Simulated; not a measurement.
# CdAg: stress in a strained cell

Aim: deform CdAg (xy engineering shear strain of -1.5 %) and compute stress, forces and field gradients with LAPW, PAW and all-electron datasets made for the crystal.

Method: DFT r²SCAN, scalar-relativistic.

### Step 1. Starting point

Symmetry: Pm-3m, No. 221, cubic system. Conventional cell: a = 3.353 Å, b = 3.353 Å, c = 3.353 Å, α = 90.00°, β = 90.00°, γ = 90.00°. Around Cd (site symmetry m-3m) lie 8 Ag at 2.90 Å. Around Ag (site symmetry m-3m) lie 8 Cd at 2.90 Å.

Coordinates:

```
CELL_PARAMETERS angstrom
3.35272 0.00000 0.00000
0.00000 3.35272 0.00000
0.00000 0.00000 3.35272
ATOMIC_POSITIONS crystal
Cd 0.50000 0.50000 0.50000
Ag 0.00000 0.00000 0.00000
```

Atoms are numbered in the order of the input: Cd1, Ag2.

### Step 2. The deformed structure

Space group Pm-3m before, Cmmm after.

### Step 3. Full-potential LAPW

File input.yaml:

```yaml
crystal:
  lattice:
    - [3.3527165, -0.0251453738, 0.0]
    - [-0.0251453738, 3.3527165, 0.0]
    - [0.0, 0.0, 3.3527165]
  atoms:
    - { symbol: Cd, position: [0.5, 0.5, 0.5] }
    - { symbol: Ag, position: [0.0, 0.0, 0.0] }
kpoints:
  mp_grid: { grid: [11, 11, 11] }
scf:
  occupations: { method: fermi_dirac, width: 0.05 }
hamiltonian:
  xc: r2scan
  pseudopotentials: { kind: all_electron, lapw: { basis_error: 0.001 } }
output:
  forces: true
  stress: true
  eigenvalues: true
```

Launch:

```bash
$ dft run input.yaml --threads 1 --pin off --max-ram 2048MiB --backend cpu --events-out ev --progress --plain --runs-dir out
```

Standard output, cut to the lines that bear on the results:

```text
LAPW: plane waves up to 7.944 Å⁻¹, error target 1.0e-3 eV per atom; small_component_spin mean_spin; Ag in spheres of 1.444 Å, 19 of its electrons in bands, Dirac shells []; Cd in spheres of 1.445 Å, 20 of its electrons in bands, Dirac shells []
[...]
Pseudopotentials: kind: all_electron
Pseudopotential: Cd, LAPW, valence charge 20, Koelling and Harmon's equation, gaussian nucleus
Pseudopotential: Ag, LAPW, valence charge 19, Koelling and Harmon's equation, gaussian nucleus
Functional definition: r2SCAN
[...]
Crystal: 2 atoms, lattice volume = 37.685 Å³
Basis set: ecut = 240.41205556065492 eV, 315 PW (Γ), exchange–correlation at level 3
Bands: 24, of which v1, the nominal top of the filled ones, is band 20 counted from 1 (19 counted from 0)
Symmetry: 8 space group operations
Space group: Cmmm (ITA 65), of the structure as read, at distance tolerance 3.4e-5 Å
k-points: 216 of 1331
[...]
SCF iter   1: F=—  HF=-296934.106826 eV  |F-HF|=—  |Δ(HF+E_count)|=         —  Δρ=1.57e-2  dr2=6.76e-2  dr2_τ=3.26e-1  ethr=1.72e-4  ⟨swp⟩=3.0  Hψ=35604  notcnv=0
[...]
SCF iter  11: F=-296934.007707 eV  HF=-296934.007707 eV  |F-HF|=2.27e-9  |Δ(HF+E_count)|=   3.73e-9  Δρ=1.32e-6  dr2=3.43e-10  dr2_τ=1.96e-8  ethr=2.26e-11  ⟨swp⟩=3.0  Hψ=16081  notcnv=0
[...]
SCF converged after 11 iterations
Free energy (F): -296934.007707 eV
[...]
E sigma→0 (E₀):  -296934.005620 eV
Entropy (-TS):   -0.004173 eV (-2.087 meV/atom)
Fermi energy:    17.623022 eV
[...]
--- Forces (eV/Å), atoms counted from 1 ---
  atom   1  Cd    -0.00000000     0.00000000     0.00000000
  atom   2  Ag     0.00000000    -0.00000000     0.00000000
[...]
--- Stress (GPa, compression-positive) ---
       -0.668421       0.595780       0.000000
        0.595780      -0.668421       0.000000
        0.000000       0.000000      -0.613769
  P = ⅓ Tr σ = -0.6502 GPa (-6.502 kbar)
--- Band table (eV; the first three rows and the last of 216) ---
  k-point 0: bands = ["-88.2724", "-77.4817", "-48.4033", "-48.4017", "-48.4003", "-40.0854", "-40.0809", "-40.0767", "7.7759", "7.7765", "8.4449", "8.4628", "8.4823", "8.7349", "12.1732", "12.1734", "13.0513", "13.0569", "13.0642", "22.8972", "22.9306", "22.9683", "27.5918", "28.5720"]
[...]
```

It took 39 s on 1 thread, shared host.

Read from it: pressure -0.65 GPa; no gap.

### Step 4. PAW on the default files

Edit input.yaml of step 3 so:

```diff
@@ -14,3 +14,3 @@
   xc: r2scan
-  pseudopotentials: { kind: all_electron, lapw: { basis_error: 0.001 } }
+  pseudopotentials: { kind: paw }
 output:
@@ -19 +19,2 @@
   eigenvalues: true
+  efg: { contact_densities: true }
```

Launch:

```bash
$ dft run input.yaml --threads 1 --pin off --max-ram 2048MiB --backend cpu --events-out ev --progress --plain --runs-dir out
```

Standard output, cut to the lines that bear on the results:

```text
Ag, Cd: output.efg is read without spin–orbit coupling, which moves field gradients at and beside such atoms by some per cent and up to a factor of two; PAW files take it under magnetization.noncollinear and magnetization.spin_orbit
[...]
Pseudopotentials: kind: paw
Pseudopotential: Cd, paw, valence charge 20, recommended cutoff 500 eV (meta_gga)
Pseudopotential: Ag, paw, valence charge 19, recommended cutoff 500 eV (meta_gga)
[... 1 set-up line as earlier in the session ...]
[...]
Crystal: 2 atoms, lattice volume = 37.685 Å³
Basis set: ecut = 500 eV, 949 PW (Γ), exchange–correlation on 100×100×100 points (64 copies of the dense FFT grid, shifted against one another)
Bands: 24, of which v1, the nominal top of the filled ones, is band 20 counted from 1 (19 counted from 0)
[... 2 set-up lines as earlier in the session ...]
[...]
Free energy (F): -15872.256546 eV
[...]
E sigma→0 (E₀):  -15872.254459 eV
Entropy (-TS):   -0.004175 eV (-2.087 meV/atom)
Fermi energy:    16.327443 eV
[...]
--- Forces (eV/Å), atoms counted from 1 ---
  atom   1  Cd     0.00000000     0.00000000     0.00000000
  atom   2  Ag     0.00000000     0.00000000     0.00000000
[...]
--- Stress (GPa, compression-positive) ---
       -0.694084       0.594773       0.000000
        0.594773      -0.694084       0.000000
        0.000000       0.000000      -0.639941
  P = ⅓ Tr σ = -0.6760 GPa (-6.760 kbar)
--- PAW observables at the nuclei: V_zz in 10²¹ V/m², potentials from the cell's mean, atoms counted from 1 ---
  atom   1  Cd V_zz =    +0.307521   η = 0.7370   by run symmetry: allowed
            electrostatic potential = -7712.209819 V   contact ρ = 1035248.232720 e/Å³
  atom   2  Ag V_zz =    +0.044799   η = 0.9303   by run symmetry: allowed
            electrostatic potential = -7481.420639 V   contact ρ = 947783.630242 e/Å³
--- Band table (eV; the first three rows and the last of 216) ---
[... band rows left out ...]
[...]
```

Wall time 13 s (1 thread, shared host).

Result: pressure -0.68 GPa; no gap; Vzz Cd1 0.31 (η = 0.74), Ag2 0.04 (η = 0.93) (10²¹ V/m²).

### Step 5. All-electron PAW on datasets made for the crystal

Edit input.yaml of step 4 so:

```diff
@@ -14,3 +14,3 @@
   xc: r2scan
-  pseudopotentials: { kind: paw }
+  pseudopotentials: { kind: all_electron, datasets: crystal }
 output:
```

Launch:

```bash
$ dft run input.yaml --threads 1 --pin off --max-ram 2048MiB --backend cpu --events-out ev --progress --plain --runs-dir out
```

Standard output, cut to the lines that bear on the results:

```text
[...]
Ag, Cd: output.efg is read without spin–orbit coupling, which moves field gradients at and beside such atoms by some per cent and up to a factor of two; PAW files take it under magnetization.noncollinear and magnetization.spin_orbit
[...]
[... 1 set-up line as earlier in the session ...]
Pseudopotential: Cd, paw, valence charge 20, recommended cutoff 260 eV (normal), Koelling and Harmon's equation, gaussian nucleus
Pseudopotential: Ag, paw, valence charge 19, recommended cutoff 260 eV (normal), Koelling and Harmon's equation, gaussian nucleus
[... 1 set-up line as earlier in the session ...]
[...]
Crystal: 2 atoms, lattice volume = 37.685 Å³
Basis set: ecut = 260 eV, 365 PW (Γ), exchange–correlation on 72×72×72 points (27 copies of the dense FFT grid, shifted against one another)
Bands: 24, of which v1, the nominal top of the filled ones, is band 20 counted from 1 (19 counted from 0)
[...]
Fermi energy:    17.623904 eV
[...]
  The terms above E_closure are by the made datasets' own strengths, without shells solved beside the bands.
--- Forces (eV/Å), atoms counted from 1 ---
  atom   1  Cd     0.00000000     0.00000000     0.00000000
  atom   2  Ag     0.00000000     0.00000000     0.00000000
[...]
--- Stress (GPa, compression-positive) ---
       -0.638605       0.594403       0.000000
        0.594403      -0.638605       0.000000
        0.000000       0.000000      -0.584115
  P = ⅓ Tr σ = -0.6204 GPa (-6.204 kbar)
--- PAW observables at the nuclei: V_zz in 10²¹ V/m², potentials from the cell's mean, atoms counted from 1 ---
  atom   1  Cd V_zz =    +0.318074   η = 0.7279   by run symmetry: allowed
            electrostatic potential = -7712.684023 V   contact ρ = 1034196.365393 e/Å³
  atom   2  Ag V_zz =    +0.047616   η = 0.8523   by run symmetry: allowed
            electrostatic potential = -7481.938293 V   contact ρ = 946857.614272 e/Å³
--- Band table (eV; the first three rows and the last of 216) ---
[... band rows left out ...]
[...]
```

It took 35 s on 1 thread, shared host.

Read from it: pressure -0.62 GPa; no gap; Vzz Cd1 0.32 (η = 0.73), Ag2 0.05 (η = 0.85) (10²¹ V/m²).

### Step 6. Stress and forces compared

Stress (GPa, compression positive):

```tsv
method	xx	yy	zz	yz	xz	xy
LAPW	-0.67	-0.67	-0.61	0.00	0.00	0.60
PAW	-0.69	-0.69	-0.64	0.00	0.00	0.59
crystal datasets	-0.64	-0.64	-0.58	0.00	0.00	0.59
```

```
          method  pressure (GPa)  Vzz Cd1 (10²¹ V/m²)  Vzz Ag2 (10²¹ V/m²)  SCF cycles, all passes  time
            LAPW           -0.65                    –                    –                      11  39 s
             PAW           -0.68                 0.31                 0.04                       7  13 s
crystal datasets           -0.62                 0.32                 0.05                      13  35 s
```

### Step 7. Summary of results

| quantity | value |
| --- | --- |
| pressure | LAPW -0.65, PAW -0.68, crystal datasets -0.62 GPa |
| largest shear or deviatoric stress (LAPW) | 0.60 GPa |

What this shows: The largest part of the stress beyond the pressure is 0.60 GPa in size, in the xy component; the atoms are carried along and not relaxed. No run of the undeformed cell stands beside it, so the pressure holds what the given cell had before the change. PAW: stress within 0.03 GPa of LAPW. Crystal datasets: stress within 0.03 GPa of LAPW.
